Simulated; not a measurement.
# C: the change of pressure with volume scale

All results are calculated. Periodic Kohn-Sham DFT of a crystal at fixed atoms, scaled to volume_scale times the given cell; pressure positive in compression, energy less spherical unpolarised free atoms, largest_vzz the field gradient of largest size among the nuclei.

The cell before it is scaled or strained (space group Fd-3m, No. 227):
```
CELL_PARAMETERS angstrom
0.00000 1.78340 1.78340
1.78340 0.00000 1.78340
1.78340 1.78340 0.00000
ATOMIC_POSITIONS crystal
C 0.50000 0.50000 0.50000
C 0.75000 0.75000 0.75000
```

Settings of every row: method frozen-core PAW; functional LDA; relativity scalar; k mesh 20x20x20; filling fermi-dirac; smearing width 0.08 eV; wave cutoff 420 eV; paw set soft_2.

Atom start moment: 0 on all atoms.

Limits: PAW files made with PBE; cell far from its zero-pressure volume.

```csv
row,volume scale,V (Å³/atom),pressure (GPa)
1,0.94,5.332,15.964
2,0.95,5.389,10.519
3,0.96,5.445,5.328
4,0.98,5.559,-4.339
5,0.99,5.615,-8.834
6,1,5.672,-13.123
7,1.01,5.729,-17.206
8,1.02,5.786,-21.102
9,1.04,5.899,-28.351
10,1.05,5.956,?
11,1.06,6.012,-34.933
```

Question: what pressure should row 10 give?

Worked fit of pressure. Take u = (V_r/V)^(2/3) − 1 with V_r = 5.6435 Å³ an atom, which is twice the finite (Eulerian) strain; such expansions in the strain, on which the Birch-Murnaghan equation of state is built, carry the rest volume and the bulk modulus. The shown rows have u = 0.03858, 0.03124, 0.02416, 0.01011, 0.00338, -0.00335, -0.00997, -0.01649, -0.02909, -0.04129. Least squares give pressure = −10.9794 + 640.854 × u + 1485.04 × u² GPa; a straight line predicts inner rows, each left out in turn, worse (root mean square 0.76 against 0.036 GPa). The rows lie off it by 0.009, 0.029, -0.042, 0.010, -0.038, -0.013, 0.015, 0.041, 0.014, -0.025 (root mean square 0.027 GPa). The pressure vanishes at u = 0.0165, or V = 5.507 Å³ an atom, and there the bulk modulus at fixed shape and fractions is B = −V dP/dV = (2/3)(1 + u) dP/du = 467 GPa. The withheld row has u = -0.03529, so the fit gives −10.9794 + 640.854 × (-0.03529) + 1485.04 × (-0.03529)² = -31.746 GPa.

The calculation gave -31.722 GPa. The fit lies 0.024 GPa (0.047 % of the column's range) below it; its largest miss of a shown row is 0.042 GPa.

Cost: 11 timed runs behind this (inputs of 2 atoms) took 1.5 to 18 s of wall time each (median 2 s), on one thread of Arm Neoverse V2 or Intel Xeon Platinum 8488C (Sapphire Rapids). Launch command: `dft run input.yaml --threads 1 --pin off --max-ram 3072MiB --backend cpu --events-out ev --progress --plain --runs-dir out`. The hosts were shared, and the program was a development build.
